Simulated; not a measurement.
## Deforming CuI

```yaml
crystal:
  lattice:
    - [0.00000, 3.03150, 3.03150]
    - [3.03150, 0.00000, 3.03150]
    - [3.03150, 3.03150, 0.00000]
  atoms:
    - { symbol: Cu, position: [0.75000, 0.75000, 0.75000] }
    - { symbol: I, position: [0.00000, 0.00000, 0.00000] }
```

Atoms are numbered in the order listed.

Conventional cell: a = 6.063 Å, b = 6.063 Å, c = 6.063 Å, α = 90.00°, β = 90.00°, γ = 90.00°. Cu (atom 1) has 4 I at 2.63 Å as nearest neighbours. Around I (atom 2) lie 4 Cu at 2.63 Å.

The cell is COD entry 9004456, as deposited and not checked against the literature; nothing was relaxed. It differs from other determinations.

No spin–orbit coupling, which matters for the heavy atoms here.

Computed with an electronic-structure code, DFT, PBE, PAW with the program's default frozen-core files, scalar-relativistic.

Numerical set-up: a Γ-centred 9×9×9 k mesh, Fermi–Dirac smearing of 0.03 eV, cutoff 420 eV, no spin polarisation.

The unchanged cell is at 0.31 GPa.

x, y and z are the Cartesian axes of the cell as listed; fractional coordinates follow a strain, and an engineering shear is twice the off-diagonal strain component.

Vzz stands for the principal value of largest size of the field-gradient tensor, whatever its axis.

Spin–orbit coupling is left out, which moves gradients at and beside heavy atoms by some per cent and at worst by a factor of two.

(1) One change gave: energy change +0.7 meV/atom; stress change (xx, yy, zz, yz, xz, xy) 0.02, 0.02, 0.01, 0.00, 0.00, -0.51 GPa, compression positive; change of the force on Cu1 (0.000, 0.000, 0.049) eV/Å; Vzz in 10²¹ V/m²: Cu1 0 → -0.23 (η = 1.00), I2 0 → -0.51 (η = 0.89); gap on the k mesh 1.12 → 1.10 eV. Which change was it?
A. atom 1 (Cu) moved by (0.0693, 0.0693, 0.0693) Å
B. xy engineering shear strain of +1.5 %
C. z strained by -2 % at fixed volume

Results:

(1) B. For z strained by -2 % at fixed volume: energy change +0.9 meV/atom; stress change (xx, yy, zz, yz, xz, xy) -0.18, -0.18, 0.33, 0.00, 0.00, 0.00 GPa, compression positive; Vzz in 10²¹ V/m²: Cu1 0 → 0.27 (η = 0.00), I2 0 → -2.05 (η = 0.00); gap on the k mesh 1.12 → 1.09 eV. For atom 1 (Cu) moved by (0.0693, 0.0693, 0.0693) Å: energy change +11.1 meV/atom; stress change (xx, yy, zz, yz, xz, xy) 0.32, 0.32, 0.32, 0.90, 0.90, 0.90 GPa, compression positive; change of the force on Cu1 (-0.240, -0.240, -0.240) eV/Å; Vzz in 10²¹ V/m²: Cu1 0 → -1.17 (η = 0.00), I2 0 → 4.43 (η = 0.00); gap on the k mesh 1.12 → 1.14 eV.

Time and hardware: 4 timed runs behind this (inputs of 2 atoms) took 9.7 to 21 s of wall time each, on one thread of Arm Neoverse V1 or Arm Neoverse V2. Launch command: `dft run input.yaml --threads 1 --pin off --max-ram 2048MiB --backend cpu --events-out ev --progress --plain --runs-dir out`. The hosts were shared with other jobs. The program was a development build.
